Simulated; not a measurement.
Crystal: NbB2.

```
CELL_PARAMETERS angstrom
3.08600 0.00000 0.00000
-1.54300 2.67255 0.00000
0.00000 0.00000 3.30600
ATOMIC_POSITIONS crystal
Nb 0.00000 0.00000 0.00000
B 0.66667 0.33333 0.50000
B 0.33333 0.66667 0.50000
```

Base run:

| Item | Value |
| --- | --- |
| Program | unnamed code |
| Functional | PBEsol |
| Potentials or basis | all-electron LAPW, scalar-relativistic |
| Cutoff | 271 eV (chosen from the basis error) |
| Basis error allowed | 0.002 eV/atom |
| k mesh | 10 × 10 × 8 |
| Occupations | fermi-dirac, width 0.05 eV |
| Spin | no spin polarisation |
| Hubbard terms | Nb d U = 2 eV |

Its results: band gap on the k mesh none (metal or under the smearing width); pressure 1.0 GPa.

Q: The run is repeated on the same cell with these changes: hubbard terms from Nb d U = 2 eV to Nb d U = 8 eV. What comes out?

A: Band gap on the k mesh none (metal or under the smearing width); pressure 3.4 GPa.

Caveats: U is the effective U less J, on atomic orbitals that reach past the spheres; U without spin polarisation on a metal has little footing; the U is typed as a test and isn't derived for this compound; the density of states is complete only up to the lowest level of the last band computed.

Of two timed runs behind this (inputs of 3 atoms), the shorter took 8 s of wall time and the longer 8.4 s, on 2 threads of Arm Neoverse V2. Launch command: `dft run input.yaml --threads 2 --pin off --max-ram 8192MiB --backend cpu --events-out ev --progress --plain --runs-dir out`. The hosts were shared with other jobs. The program was a development build.
